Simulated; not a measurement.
Computed with an electronic-structure code, DFT PBE, scalar-relativistic, plane waves, PAW. Settings: cutoff 420 eV, Γ-centred meshes no coarser than 0.19 Å⁻¹ for metals and 0.3 Å⁻¹ for insulators (2π included), Gaussian smearing.

All energies are static (0 K, no zero-point motion). The comparison covers the computed candidates alone. For metals, differences of a few meV/atom aren't resolved. Spin–orbit coupling is left out. No run is spin-polarised.

4 distinct structures were compared, and only named types are asked about.

Which is lower for Hf2Ge, the cubic Laves (C15) or the cuprite structure, and by how much?

The cubic Laves (C15) structure, by 855 meV/atom. It takes 21.7 Å³/atom against 30.2.

Cost: 6 of the runs behind this (PBE cell relaxation) took 14 s to 6.2 min of wall time each (median 84 s), on 1 to 8 threads of Arm Neoverse V2 or Intel Xeon at 2.7 GHz (where recorded). Some shared hosts; development build.
